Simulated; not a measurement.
The system is CrB2.

```
CELL_PARAMETERS angstrom
2.97000 0.00000 0.00000
-1.48500 2.57210 0.00000
0.00000 0.00000 3.07000
ATOMIC_POSITIONS crystal
Cr 0.00000 0.00000 0.00000
B 0.66667 0.33333 0.50000
B 0.33333 0.66667 0.50000
```

```yaml
Program: an electronic-structure code
Task: relaxation of cell and atoms
Functional: revPBE
Dispersion: D4
Potentials_or_basis: built-in PAW
Cutoff: "420 eV (not typed: the program's choice for these potentials)"
k_mesh: 10 × 10 × 9
Occupations: fermi-dirac, width 0.05 eV
Spin: collinear spin, ferromagnetic start
Starting_moments: "[3.0, 0.0, 0.0] μB"
```

At the start: volume 7.82 Å³/atom.

Q: Where does the relaxation end?

A: It ends after 15 steps and the volume is 7.18 Å³/atom (-8.1 %); space group P6/mmm (No. 191, to 0.05 Å); moment 0.55 μB per cell.

Step by step:
| step | energy change (eV) | largest force (eV/Å) | volume (Å³) |
| --- | --- | --- | --- |
| 1 | 0.0000 | 0.0000 | 23.45 |
| 2 | -0.0764 | 0.0000 | 22.55 |
| 3 | -0.0982 | 0.0000 | 21.75 |
| 4 | -0.0984 | 0.0000 | 21.77 |
| 5 | -0.0986 | 0.0000 | 21.74 |
| 6 | -0.0986 | 0.0000 | 21.73 |
| 7 | -0.0987 | 0.0000 | 21.72 |
| 8 | -0.0992 | 0.0000 | 21.64 |
| 9 | -0.0999 | 0.0000 | 21.46 |
| 10 | -0.1001 | 0.0000 | 21.57 |
| 11 | -0.1002 | 0.0000 | 21.55 |
| 12 | -0.1003 | 0.0000 | 21.55 |
| 13 | -0.0980 | 0.0000 | 21.55 |
| 14 | -0.0980 | 0.0000 | 21.54 |
| 15 | -0.0980 | 0.0000 | 21.54 |

Final structure:
```
Cr B
1.0
     2.94149    0.00000    0.00000
    -1.47075    2.54741    0.00000
     0.00000    0.00000    2.87488
Cr B
1 2
Cartesian
  0.0000 0.0000 0.0000
  1.4707 0.8491 1.4374
  0.0000 1.6983 1.4374
```

Caveat: the plane-wave basis is chosen anew once the cell has moved, so the energies of steps on either side of that aren't comparable; a cell with one magnetic atom can't hold antiferromagnetic order, which such compounds often take; pairwise dispersion overbinds metals, which lowers pressure and volume; the PAW data sets come from PBE, with cores solved anew for the run's functional, which leaves a small shift of forces and pressure.

The revPBE+D4 cell relaxation behind this (3 atoms in its input) needed 46 s (wall time) on 2 threads of Intel Xeon Platinum 8488C (Sapphire Rapids), with a peak memory of 0.41 GiB. The command was `dft run input.yaml --threads 2 --pin off --max-ram 5632MiB --backend cpu --events-out ev --progress --plain --runs-dir out`. The host was shared, so the time is rough. The program was a development build.
